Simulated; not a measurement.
# ZrS2 (P1): convergence with wavefunction cutoff

Aim: find how far wavefunction cutoff must go before the results for ZrS2 settle, at r2SCAN. This setting moves, with any that are tied to it; all else stays.

Everything below comes from runs of the program. Logs are shortened: lines on timing, memory, paths and dates and some standing lists are left out, and cuts for length are marked.

### Step 1. The cell of the first run

The typed cell holds 3 atoms: a = 3.691 Å, b = 3.691 Å, c = 6.041 Å, α = 90.00°, β = 90.00°, γ = 120.00°.

The cell is a database's computed one.

The cell isn't the ideal one: atoms moved at random, drawn with an rms of 0.05 Å.

### Step 2. With wavefunction cutoff 200 eV

Contents of input.yaml:

```yaml
crystal:
  lattice:
    - [3.6913825498, 0.0, 0.0]
    - [-1.8456912749, 3.1968310632, 0.0]
    - [0.0, 0.0, 6.04107701]
  atoms:
    - { symbol: Zr, position: [0.002334, 0.001469, 0.000653] }
    - { symbol: S, position: [0.327143, 0.668184, 0.243608] }
    - { symbol: S, position: [0.672273, 0.346626, 0.755041] }
hamiltonian:
  xc: r2scan
  pseudopotentials: { kind: paw }
kpoints:
  mp_grid: { grid: [6, 6, 3] }
scf:
  occupations: { method: gaussian, width: 0.1 }
output:
  forces: true
  stress: true
  eigenvalues: true
basis:
  ecutwfc: "200 eV"
```

Potentials or basis: built-in PAW.

On the command line:

```sh
dft run input.yaml --threads 2 --pin off --max-ram 5632MiB --backend cpu --events-out ev --progress --plain --runs-dir out
```

The log of the run:

```text
Warning: basis.ecutwfc = 200 eV is below the records' recommended 500 eV, and the density's cutoff is lower with it unless basis.ecutrho_ratio is high enough to keep the records' density cutoff: compare with a run at a higher cutoff
Warning: RAYON_NUM_THREADS=2 ignored (pool sized by the plan → 2); use --threads N
Engine: dft, x86_64-unknown-linux-gnu
Pseudopotentials: kind: paw
Pseudopotential: Zr, paw, valence charge 12, recommended cutoff 500 eV (meta_gga), Zr.paw
Pseudopotential: S, paw, valence charge 6, recommended cutoff 500 eV (meta_gga), S.paw
Functional definition: r2SCAN
  parameter k0 = 0.174
  parameter k1 = 0.065
  parameter a1 = 4.9479
  exchange = r2scan_x(k0 = k0, k1 = k1, a1 = a1)
  correlation = r2scan_c
Crystal: 3 atoms, lattice volume = 71.289 Å³
Basis set: ecut = 200 eV, 463 PW (Γ), exchange–correlation on 72×72×120 points (64 copies of the dense FFT grid, shifted against one another)
Bands: 16, of which v1, the nominal top of the filled ones, is band 12 counted from 1 (11 counted from 0)
Symmetry: 1 space group operations
Space group: P1 (ITA 1), of the structure as read, at distance tolerance 4.1e-5 Å
k-points: 56 of 108 (time reversal used)
Non-local potential: Zr, projectors of the file, l = 0: 3, l = 1: 2, l = 2: 2, l = 3: 2
Non-local potential: S, projectors of the file, l = 0: 2, l = 1: 2, l = 2: 2
PAW form: soft (Blöchl's): semilocal exchange-correlation on the pseudo side does not see the compensation charge
PAW frozen core: Zr, regenerated for the run's functional (the file was generated under x = pbe(κ = 0.804, μ = 0.2195149727645171), c = pbe(β = 0.06672455060314922))
PAW frozen core: S, regenerated for the run's functional (the file was generated under x = pbe(κ = 0.804, μ = 0.2195149727645171), c = pbe(β = 0.06672455060314922))
PAW one-centre angular grid: Zr, 590 points (default); XC on 160 Gauss nodes
PAW one-centre angular grid: S, 302 points (default); XC on 160 Gauss nodes
Initial density: superposition of atomic densities (neutral atoms: chi_scale 0, normalization atom), corrected by the library's trained network
Initial wavefunctions: pseudopotential atomic-orbital guess
Functional: x = r2scan, c = r2scan; τ floored in thin density (d = 2e-4 eV/Å³)
SCF iter   1: F=—  HF=-6010.003183 eV  |F-HF|=—  |Δ(HF+E_count)|=         —  Δρ=2.31e-2  dr2=3.20e-1  dr2_τ=1.07e-1  ethr=1.77e-3  ⟨swp⟩=5.3  Hψ=4456  notcnv=0
preconditioner: auto → Resta (q_TF=auto, 2.276 Å⁻¹)  ε∞=5.4  [insulator: Δε(μ)=1.481 eV  Ē_g=8.413 eV  σ=0.100 eV  W_gap=1.00  n_scr=22 (ndim 8)  ℏωp=17.6 eV  f_vac=0.023  D(μ)=0.00/eV (n_scr^D=0)  ε∞_Penn≈5.4]
SCF iter   2: F=—  HF=-6009.986147 eV  |F-HF|=—  |Δ(HF+E_count)|=   1.70e-2  Δρ=1.08e-2  dr2=3.63e-2  dr2_τ=6.76e-3  ethr=1.33e-3  ⟨swp⟩=2.5  Hψ=1882  notcnv=0
SCF iter   3: F=—  HF=-6009.990040 eV  |F-HF|=—  |Δ(HF+E_count)|=   3.89e-3  Δρ=2.80e-3  dr2=2.23e-3  dr2_τ=4.58e-4  ethr=1.51e-4  ⟨swp⟩=2.0  Hψ=1736  notcnv=0
SCF iter   4: F=—  HF=-6009.990934 eV  |F-HF|=—  |Δ(HF+E_count)|=   8.94e-4  Δρ=3.71e-4  dr2=8.23e-5  dr2_τ=5.92e-6  ethr=9.31e-6  ⟨swp⟩=3.0  Hψ=1675  notcnv=0
SCF iter   5: F=—  HF=-6009.990970 eV  |F-HF|=—  |Δ(HF+E_count)|=   3.57e-5  Δρ=7.19e-5  dr2=7.76e-6  dr2_τ=2.87e-7  ethr=3.43e-7  ⟨swp⟩=2.2  Hψ=1249  notcnv=0
SCF iter   6: F=—  HF=-6009.990971 eV  |F-HF|=—  |Δ(HF+E_count)|=   1.03e-6  Δρ=2.36e-5  dr2=6.48e-7  dr2_τ=4.24e-8  ethr=3.23e-8  ⟨swp⟩=2.0  Hψ=1312  notcnv=0
SCF iter   7: F=-6009.990971 eV  HF=-6009.990971 eV  |F-HF|=4.95e-9  |Δ(HF+E_count)|=   1.00e-7  Δρ=5.82e-6  dr2=3.34e-8  dr2_τ=1.05e-9  ethr=4.17e-10  ⟨swp⟩=4.6  Hψ=3282  notcnv=0
SCF 1 converged in 7 iterations: F = -6009.990971 eV  dr2 = 3.34e-8
SCF converged after 7 iterations
Free energy (F): -6009.990971 eV
Harris-Foulkes:  -6009.990971 eV  (|F-HF|=4.95e-9)
Internal energy: -6009.990971 eV  (E = F + TS)
E sigma→0 (E₀):  -6009.990971 eV
Fermi energy:    6.896859 eV
--- Per-component energies (eV) ---
  E_band       = -197.274713
  E_kinetic    = 538.211056
  E_local      = -1337.552715  (includes V_loc(G=0)·N_el)
  E_nonlocal   = 133.659103
  E_hartree    = 467.294450
  E_xc         = -338.107161
  E_vxc        = -398.117084  (∫ρ·V_xc dr)
  E_paw        = -4188.192807  (= ΣΔE_a)
  E_vpaw       = -89.057807  (= ΣTr[D̂ρ^β])
  E_aug_tail   = -0.000054  (compensation charges beyond the density's cutoff)
  E_vtau       = 20.992692  (kinetic-family band-sum trace: ∫τ·v_τ [+ j·A + Jᵃ·Aᵃ] dr)
  E_ewald      = -1284.918567
  E_core_change = -0.384275  (= ΣΔE_core)
  E_smearing   = -0.000000  (= −TS)
  E_closure    = -0.000000  (closes the sum)
  Σ components = -6009.990971   (vs F -6009.990971, Δ=0.00e0)
--- Forces (eV/Å), atoms counted from 1 ---
  atom   1  Zr    -0.02503829     0.02745611    -0.10437135
  atom   2  S      0.08409767     0.10370325    -0.32900825
  atom   3  S     -0.05906535    -0.13114457     0.43337221
  max |Σ_I F_I| component: 1.48e-5 eV/Å
--- Stress (GPa, compression-positive) ---
       -1.083802      -0.123945       0.455614
       -0.123945      -0.741047       0.747443
        0.455614       0.747443      -2.091735
  P = ⅓ Tr σ = -1.3055 GPa (-13.055 kbar)
--- Band table (eV; the first three rows and the last of 56) ---
  k-point 0: bands = ["-44.9098", "-22.0455", "-21.9440", "-21.9390", "-6.7634", "-5.3306", "1.9527", "3.5041", "3.5419", "6.1783", "6.2050", "6.2612", "8.1447", "8.1888", "8.8908", "11.3437"]
  k-point 1: bands = ["-44.9135", "-22.0970", "-21.9542", "-21.9493", "-6.6118", "-5.5832", "2.6021", "3.5149", "3.5582", "5.0723", "6.0988", "6.1112", "8.0914", "8.1335", "9.2014", "11.5707"]
  k-point 2: bands = ["-44.9042", "-22.0401", "-21.9984", "-21.9347", "-6.4729", "-5.3955", "2.3373", "3.2793", "3.6954", "4.7740", "5.6348", "6.2159", "8.1629", "8.8843", "9.2300", "11.1593"]
  k-point 55: bands = ["-44.8925", "-22.1975", "-22.0225", "-21.9814", "-5.8167", "-5.2626", "1.8812", "3.1808", "3.6913", "3.9843", "5.2464", "5.2623", "7.5626", "9.8122", "10.1185", "11.8219"]
```

Run time: 4.7 s. Hardware: 2 threads of Intel Xeon at 2.50GHz (Skylake/Cascade Lake), shared host; peak memory 0.37 GiB.

Results:

```yaml
Free_energy: -6009.9910 eV
Pressure: -1.3 GPa
Largest_force: 0.457 eV/Å
Band_gap_on_the_k_mesh: 1.28 eV, indirect (least direct gap 1.88 eV)
```

### Step 3. With wavefunction cutoff 250 eV

Changes to input.yaml since step 2:

```diff
@@ -21,2 +21,2 @@
 basis:
-  ecutwfc: "200 eV"
+  ecutwfc: "250 eV"
```

Potentials or basis: built-in PAW.

On the command line:

```sh
dft run input.yaml --threads 2 --pin off --max-ram 5632MiB --backend cpu --events-out ev --progress --plain --runs-dir out
```

Run time: 5.8 s. Hardware: 2 threads of Intel Xeon at 2.50GHz (Skylake/Cascade Lake), shared host; peak memory 0.4 GiB.

Results:

* Free energy: -6011.6587 eV
* Pressure: -1.4 GPa
* Largest force: 0.491 eV/Å
* Band gap on the k mesh: 1.29 eV, indirect (least direct gap 1.90 eV)

### Step 4. With wavefunction cutoff 300 eV

Changes to input.yaml since step 3:

```diff
@@ -21,2 +21,2 @@
 basis:
-  ecutwfc: "250 eV"
+  ecutwfc: "300 eV"
```

On the command line:

```sh
dft run input.yaml --threads 2 --pin off --max-ram 5632MiB --backend cpu --events-out ev --progress --plain --runs-dir out
```

Run time: 7.1 s. Hardware: 2 threads of Intel Xeon at 2.50GHz (Skylake/Cascade Lake), shared host; peak memory 0.45 GiB.

What came out:

```
Free energy            : -6011.9545 eV
Pressure               : -1.8 GPa
Largest force          : 0.533 eV/Å
Band gap on the k mesh : 1.29 eV, indirect (least direct gap 1.90 eV)
```

### Step 5. With wavefunction cutoff 350 eV

Changes to input.yaml since step 4:

```diff
@@ -21,2 +21,2 @@
 basis:
-  ecutwfc: "300 eV"
+  ecutwfc: "350 eV"
```

On the command line:

```sh
dft run input.yaml --threads 2 --pin off --max-ram 5632MiB --backend cpu --events-out ev --progress --plain --runs-dir out
```

Run time: 8.2 s. Hardware: 2 threads of Intel Xeon at 2.50GHz (Skylake/Cascade Lake), shared host; peak memory 0.48 GiB.

What came out:

```yaml
Free_energy: -6011.9999 eV
Pressure: -1.9 GPa
Largest_force: 0.543 eV/Å
Band_gap_on_the_k_mesh: 1.29 eV, indirect (least direct gap 1.91 eV)
```

### Step 6. With wavefunction cutoff 400 eV

Changes to input.yaml since step 5:

```diff
@@ -21,2 +21,2 @@
 basis:
-  ecutwfc: "350 eV"
+  ecutwfc: "400 eV"
```

Potentials or basis: built-in PAW.

On the command line:

```sh
dft run input.yaml --threads 2 --pin off --max-ram 5632MiB --backend cpu --events-out ev --progress --plain --runs-dir out
```

Run time: 9.8 s. Hardware: 2 threads of Intel Xeon at 2.50GHz (Skylake/Cascade Lake), shared host; peak memory 0.5 GiB.

It converged, with:

```
Free energy            : -6012.0088 eV
Pressure               : -1.9 GPa
Largest force          : 0.545 eV/Å
Band gap on the k mesh : 1.29 eV, indirect (least direct gap 1.91 eV)
```

### Step 7. With wavefunction cutoff 450 eV

Changes to input.yaml since step 6:

```diff
@@ -21,2 +21,2 @@
 basis:
-  ecutwfc: "400 eV"
+  ecutwfc: "450 eV"
```

On the command line:

```sh
dft run input.yaml --threads 2 --pin off --max-ram 5632MiB --backend cpu --events-out ev --progress --plain --runs-dir out
```

Run time: 12 s. Hardware: 2 threads of Intel Xeon at 2.50GHz (Skylake/Cascade Lake), shared host; peak memory 0.53 GiB.

Results (log left out):

```
Free energy            : -6012.0128 eV
Pressure               : -1.9 GPa
Largest force          : 0.545 eV/Å
Band gap on the k mesh : 1.29 eV, indirect (least direct gap 1.91 eV)
```

### Step 8. With wavefunction cutoff 500 eV

Changes to input.yaml since step 7:

```diff
@@ -21,2 +21,2 @@
 basis:
-  ecutwfc: "450 eV"
+  ecutwfc: "500 eV"
```

On the command line:

```sh
dft run input.yaml --threads 2 --pin off --max-ram 5632MiB --backend cpu --events-out ev --progress --plain --runs-dir out
```

It took 13 s on 2 threads of Intel Xeon at 2.50GHz (Skylake/Cascade Lake), shared host; peak memory 0.54 GiB.

It converged, with:

```yaml
Free_energy: -6012.0156 eV
Pressure: -1.9 GPa
Largest_force: 0.544 eV/Å
Band_gap_on_the_k_mesh: 1.29 eV, indirect (least direct gap 1.91 eV)
```

### Step 9. With wavefunction cutoff 600 eV

Changes to input.yaml since step 8:

```diff
@@ -21,2 +21,2 @@
 basis:
-  ecutwfc: "500 eV"
+  ecutwfc: "600 eV"
```

Potentials or basis: built-in PAW.

On the command line:

```sh
dft run input.yaml --threads 2 --pin off --max-ram 5632MiB --backend cpu --events-out ev --progress --plain --runs-dir out
```

It took 17 s on 2 threads of Intel Xeon at 2.50GHz (Skylake/Cascade Lake), shared host; peak memory 0.54 GiB.

Results (log left out):

| Quantity | Value |
| --- | --- |
| Free energy | -6012.0191 eV |
| Pressure | -1.9 GPa |
| Largest force | 0.544 eV/Å |
| Band gap on the k mesh | 1.29 eV, indirect (least direct gap 1.91 eV) |

### Step 10. With wavefunction cutoff 800 eV

Changes to input.yaml since step 9:

```diff
@@ -21,2 +21,2 @@
 basis:
-  ecutwfc: "600 eV"
+  ecutwfc: "800 eV"
```

On the command line:

```sh
dft run input.yaml --threads 2 --pin off --max-ram 5632MiB --backend cpu --events-out ev --progress --plain --runs-dir out
```

It took 21 s on 2 threads of Intel Xeon at 2.50GHz (Skylake/Cascade Lake), shared host; peak memory 0.71 GiB.

The run converged. Its results:

```
Free energy            : -6012.0215 eV
Pressure               : -1.9 GPa
Largest force          : 0.545 eV/Å
Band gap on the k mesh : 1.29 eV, indirect (least direct gap 1.91 eV)
```

### Step 11. Summary

```csv
wavefunction cutoff,"energy less the tightest run, at zero smearing (meV/atom)",pressure (GPa),largest force (eV/Å),gap on the mesh (eV),SCF cycles,CPU time (s),peak memory (GiB)
200 eV,676.85,-1.31,0.457,1.277,7,8.5,0.37
250 eV,120.95,-1.41,0.491,1.286,7,10,0.4
300 eV,22.35,-1.81,0.533,1.288,6,13,0.45
350 eV,7.20,-1.89,0.543,1.291,6,15,0.48
400 eV,4.23,-1.90,0.545,1.292,6,18,0.5
450 eV,2.90,-1.91,0.545,1.293,6,23,0.53
500 eV,1.97,-1.91,0.544,1.293,6,25,0.54
600 eV,0.81,-1.90,0.544,1.293,6,32,0.54
800 eV,0.00,-1.91,0.545,1.293,6,40,0.71
```

Against the tightest run, the energy stays within 1 meV/atom from 600 eV on; the pressure stays within 0.1 GPa from 300 eV on; the largest force stays within 0.005 eV/Å from 350 eV on; the gap on the mesh stays within 0.01 eV from 250 eV on. The tightest run that finished is the yardstick and may itself not be fully converged.

Caveats: odd divisions of the mesh miss points on the zone boundary, where band edges often lie, so the gap on the mesh can be too wide; the PAW data sets come from PBE, with cores solved anew for the run's functional, which leaves a small shift of forces and pressure.
